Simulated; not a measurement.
BeSe under changes of volume

One of the cells (16.290 Å³/atom); the others are scaled copies at fixed shape and fractional positions:

```
CELL_PARAMETERS angstrom
0.00000 2.53500 2.53500
2.53500 0.00000 2.53500
2.53500 2.53500 0.00000
ATOMIC_POSITIONS crystal
Se 0.75000 0.75000 0.75000
Be 0.00000 0.00000 0.00000
```

```yaml
Program: an electronic-structure code
Functional: HSE06
Potentials_or_basis: built-in PAW
Cutoff: "420 eV (not typed: the program's choice for these potentials)"
k_mesh: 6 × 6 × 6
Occupations: fermi-dirac, width 0.05 eV
Spin: no spin polarisation
```

```tsv
volume (Å³/atom)	energy over the lowest point (meV/atom)	pressure (GPa)	gap on the mesh (eV)
15.313	?	?	?
15.639	33.61	8.2	3.26
15.965	19.15	6.0	3.31
16.290	8.99	4.0	3.36
16.616	2.72	2.2	3.41
16.942	0.00	0.5	3.46
17.268	0.54	-1.0	3.50
```

Q: What does the run at 15.313 Å³/atom give?

A: Energy over the lowest point 52.79 meV/atom; pressure 10.7 GPa; gap on the mesh 3.20 eV.

Worked out: A Birch-Murnaghan fit of order 3 (a polynomial in V^(-2/3)) to the other rows has its minimum at 17.05 Å³/atom with B0 = V·E''(V) = 81 GPa and B' = 3.8. It gives 52.78 meV/atom at 15.313 Å³/atom, against the run's 52.79, and -dE/dV = 10.7 GPa, against 10.7. 

Energies are extrapolated to zero smearing.

Caveats: the PAW data sets come from PBE, with cores solved anew for the run's functional, which leaves a small shift of forces and pressure; the thresholds are loose for stress.

A mesh can miss the band edges. Spin-orbit coupling on Se is left out.

Time and hardware: 7 timed runs behind this (HSE06 single point; inputs of 2 atoms) took 9.7 to 16 s of wall time each (median 11 s), on one NVIDIA H100 GPU, with 2 threads of AMD EPYC 7R13 (Zen 3). The hosts were shared, so the times are rough. The program was a development build.
